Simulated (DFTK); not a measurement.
## AlP under changes of volume

One of the cells (20.246 Å³/atom); the others are scaled copies at fixed shape and fractional positions:

```xyz
2
Lattice="0.0000 2.7255 2.7255 2.7255 0.0000 2.7255 2.7255 2.7255 0.0000" Properties=species:S:1:pos:R:3 pbc="T T T"
P     4.0882    4.0882    4.0882
Al    0.0000    0.0000    0.0000
```

```yaml
Program: DFTK 0.8.2
Functional: PBEsol
Potentials_or_basis: dojo.nc.sr.pbesol.v0_4_1.standard.upf (PBEsol)
Cutoff: 762 eV
k_mesh: 8 × 8 × 8
Occupations: fermi-dirac, width 0.05 eV
Spin: no spin polarisation
```

| volume (Å³/atom) | energy over the lowest point (meV/atom) | pressure (GPa) | gap on the mesh (eV) |
| --- | --- | --- | --- |
| 19.031 | 29.43 | 7.2 | 1.30 |
| 19.436 | ? | ? | ? |
| 19.841 | 4.58 | 2.8 | 1.39 |
| 20.246 | 0.01 | 0.9 | 1.43 |
| 20.651 | 0.00 | -0.8 | 1.46 |
| 21.056 | 4.12 | -2.4 | 1.50 |
| 21.461 | 11.97 | -3.8 | 1.53 |

**Question.** What does the run at 19.436 Å³/atom give?

**Answer.** Energy over the lowest point 14.21 meV/atom; pressure 4.9 GPa; gap on the mesh 1.34 eV.

Worked out: A Birch-Murnaghan fit of order 3 (a polynomial in V^(-2/3)) to the other rows has its minimum at 20.45 Å³/atom with B0 = V·E''(V) = 87 GPa and B' = 4.1. It gives 14.21 meV/atom at 19.436 Å³/atom, against the run's 14.21, and -dE/dV = 4.9 GPa, against 4.9. A straight line through the other rows of the gap, of slope 1.91 eV per unit of ln V, gives 1.35 eV, against the run's 1.34.

Energies are extrapolated to zero smearing.

A mesh can miss the band edges.

Time and hardware: 7 timed runs behind this (PBEsol single point; inputs of 2 atoms) took 16 to 19 s of wall time each (median 19 s), on one thread of Intel Xeon 6975P-C (Granite Rapids). Launch command: `julia --threads=1 run.jl`. The hosts were shared with other jobs.
